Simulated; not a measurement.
**Does relaxation matter for the field gradients of Ta2O5?**

Start: a structure deposited in the COD.

Space group Pccm (No. 49); a = 3.6770, b = 6.2170, c = 7.7940 Å.

| site | Wyckoff | site symmetry | x | y | z |
| --- | --- | --- | --- | --- | --- |
| Ta1 | 2b | ..2/m | 0.5000 | 0.5000 | 0.5000 |
| Ta3 | 2a | ..2/m | 0.0000 | 0.0000 | 0.5000 |
| O5 | 4q | ..m | 0.9980 | 0.6810 | 0.5000 |
| O9 | 2h | 222 | 0.5000 | 0.5000 | 0.7500 |
| O11 | 2d | ..2/m | 0.5000 | 0.0000 | 0.5000 |
| O13 | 2e | 222 | 0.0000 | 0.0000 | 0.7500 |

One atom of each set is listed.

All values are calculated (DFT, PBE, plane waves and PAW (field gradients read without the response of the frozen cores, which leaves them typically 4 to 6 % off), scalar-relativistic, 420 eV cutoff, Γ-centred 6×4×3 k-points, Fermi–Dirac smearing 0.02 eV), not measured.

The largest force at the start is 0.86 eV/Å. Relaxing the ions at fixed cell moves them by 0.019 Å at most (atom 6, O) and 0.010 Å rms. End positions:

Ta1 (0.5000, 0.5000, 0.5000)
Ta3 (0.0000, 0.0000, 0.5000)
O5 (0.9986, 0.6780, 0.5000)
O9 (0.5000, 0.5000, 0.7500)
O11 (0.5000, 0.0000, 0.5000)
O13 (0.0000, 0.0000, 0.7500)

```
site  moved (Å)          first shell before           first shell after  V_zz before (10²¹ V/m²)  η before
 Ta1      0.000          6 O at 1.95–2.16 Å          6 O at 1.95–2.15 Å                     63.0      0.86
 Ta3      0.000          6 O at 1.84–1.98 Å          6 O at 1.84–2.00 Å                    -44.3      0.80
  O5      0.019         3 Ta at 1.98–2.16 Å         3 Ta at 2.00–2.15 Å                     6.47      0.55
  O9      0.000  2 Ta at 1.95 Å, angle 180°  2 Ta at 1.95 Å, angle 180°                    -2.65      0.72
 O11      0.000  2 Ta at 1.84 Å, angle 180°  2 Ta at 1.84 Å, angle 180°                     7.04      0.03
 O13      0.000  2 Ta at 1.95 Å, angle 180°  2 Ta at 1.95 Å, angle 180°                    -2.36      0.11
```

Problem. How do the gradients change?

Solution. 

```csv
site,V_zz after,η after,change of V_zz
Ta1,63.9,0.80,+0.95
Ta3,-46.5,0.90,-2.14
O5,6.44,0.54,-0.03
O9,-2.76,0.71,-0.11
O11,7.10,0.03,+0.06
O13,-2.45,0.18,-0.09
```

The largest change of V_zz is on Ta3, from -44.3 to -46.5. In per cent, |V_zz| changes by +2 to +5 on Ta, 0 to +4 on O (all sites that start above 0.5).

This high-symmetry form of Ta2O5 is unstable when cold, to bending of the straight metal–oxygen–metal chains of this idealised model. The symmetry of the cell holds that distortion back, wholly or in part, and it would change the field gradients, the more the larger the distortion. Without spin–orbit coupling the gradients at and beside Ta can be off by some per cent, at some sites by more.
Before: At this cell the PBE pressure is 9 GPa (principal stresses up to 17 GPa in size), so it isn't the equilibrium cell of PBE. The entry's cell may itself be off. With a gap of 0.2 eV on this mesh, the gradients can still move by some per cent as the k-mesh gets denser.
After: At this cell the PBE pressure is 8 GPa (principal stresses up to 16 GPa in size), so it isn't the equilibrium cell of PBE. The entry's cell may itself be off. With a gap of 0.3 eV on this mesh, the gradients can still move by some per cent as the k-mesh gets denser.

Of two timed runs behind this (inputs of 14 atoms), the shorter needed 16 s of wall time and the longer 38 s, on one thread of Intel Xeon Platinum 8488C (Sapphire Rapids). Launch command: `dft run input.yaml --threads 1 --pin off --max-ram 3072MiB --backend cpu --events-out ev --progress --plain --runs-dir out`. The hosts were shared, and the program was a development build.
